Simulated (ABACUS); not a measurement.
The system is NaHF2.

```xyz
4
Lattice="1.7370 1.0029 4.5833 -1.7370 1.0029 4.5833 0.0000 -2.0057 4.5833" Properties=species:S:1:pos:R:3 pbc="T T T"
Na    0.0000    0.0000    0.0000
F     0.0000    0.0000    8.0080
F     0.0000    0.0000    5.7420
H     0.0000    0.0000    6.8750
```

- Program: ABACUS 3.10.1
- Task: single point
- Functional: PBE
- Potentials or basis: PseudoDojo NC SR 0.4.1 PBE standard
- Cutoff: 1211 eV
- Density cutoff: 4844 eV
- Basis: plane waves
- k mesh: 9 × 9 × 9
- Occupations: fermi-dirac, width 0.05 eV
- Spin: no spin polarisation

On this cell: pressure 1.7 GPa; largest force 0.212 eV/Å; band gap on the k mesh 6.99 eV, indirect (least direct gap 7.18 eV).

The same run follows on a disturbed copy (atoms moved at random, drawn with an rms of 0.05 Å):

```
Na F H
1.0
     1.73700    1.00286    4.58333
    -1.73700    1.00286    4.58333
     0.00000   -2.00571    4.58333
Na F H
1 2 1
Direct
  0.97906 0.01866 0.00294
  0.58647 0.57327 0.58825
  0.40795 0.42649 0.42281
  0.49845 0.50004 0.50565
```

Task: What changes?

Result: The energy moves by +3.3 meV/atom; pressure 2.3 GPa; largest force 0.496 eV/Å; band gap on the k mesh 6.98 eV, indirect (least direct gap 7.17 eV).

Forces in eV/Å, atoms in the order of the input:
```
Na   0.180 -0.031  0.063
F   -0.120  0.032  0.481
F   -0.042  0.003 -0.440
H   -0.019 -0.005 -0.104
```

Stress tensor (GPa, compression positive):
```
 1.15 -0.20  0.45
-0.20  1.05 -0.13
 0.45 -0.13  4.56
```

Caveats: an odd mesh through Γ misses points on the zone boundary, where band edges often lie.

Cost: of two timed runs behind this (PBE single point; inputs of 4 atoms), the shorter took 47 s of wall time and the longer 2.9 min, on 4 MPI ranks of Intel Xeon 6975P-C (Granite Rapids). Launch command: `OMP_NUM_THREADS=1 mpirun -np 4 abacus > log`. The hosts were shared, so the times are rough.
